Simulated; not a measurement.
The system is ThB2Ir3.

```
CELL_PARAMETERS angstrom
5.44900 0.00000 0.00000
-2.72450 4.71897 0.00000
0.00000 0.00000 3.23000
ATOMIC_POSITIONS crystal
Th 0.00000 0.00000 0.00000
Ir 0.00000 0.50000 0.50000
Ir 0.50000 0.50000 0.50000
Ir 0.50000 0.00000 0.50000
B 0.66667 0.33333 0.00000
B 0.33333 0.66667 0.00000
```

| Quantity | Value |
| --- | --- |
| Program | unnamed code |
| Task | single point |
| Functional | PBE |
| Potentials or basis | built-in PAW |
| Cutoff | 420 eV (not typed: the program's choice for these potentials) |
| k mesh | 6 × 6 × 8 |
| Occupations | fermi-dirac, width 0.05 eV |
| Spin | no spin polarisation |

On this cell: pressure 4.5 GPa; largest force under 0.003 eV/Å; band gap on the k mesh none (metal or under the smearing width).

The same run follows on a disturbed copy (atoms moved at random, drawn with an rms of 0.05 Å):

```
Th Ir B
1.0
     5.44900    0.00000    0.00000
    -2.72450    4.71897    0.00000
     0.00000    0.00000    3.23000
Th Ir B
1 3 2
Direct
  0.99836 0.00135 0.99298
  0.00086 0.49512 0.49526
  0.50298 0.49073 0.50730
  0.50193 0.99604 0.50763
  0.66214 0.33588 0.01444
  0.33313 0.67423 0.01460
```

Q: What changes?

A: The energy (extrapolated to zero smearing) moves by +7.9 meV/atom; pressure 5.1 GPa; largest force 0.903 eV/Å; band gap on the k mesh none (metal or under the smearing width).

Forces in eV/Å, atoms in the order of the input:
```
Th   0.170 -0.162  0.189
Ir   0.211  0.100  0.211
Ir  -0.717  0.540  0.100
Ir   0.089 -0.249  0.098
B    0.191 -0.011 -0.303
B    0.055 -0.218 -0.295
```

Stress tensor (GPa, compression positive):
```
 5.33 -0.07 -0.22
-0.07  5.22  0.20
-0.22  0.20  4.72
```

Caveats: spin-orbit coupling is left out, which moves the levels of the heavy elements.

Cost: of two timed runs behind this (PBE single point; inputs of 6 atoms), the shorter needed 3.7 s of wall time and the longer 23 s, on 2 threads of Arm Neoverse V1. Launch command: `dft run input.yaml --threads 2 --pin off --max-ram 5120MiB --backend cpu --events-out ev --progress --plain --runs-dir out`. The hosts were shared, so the times are rough. The program was a development build.
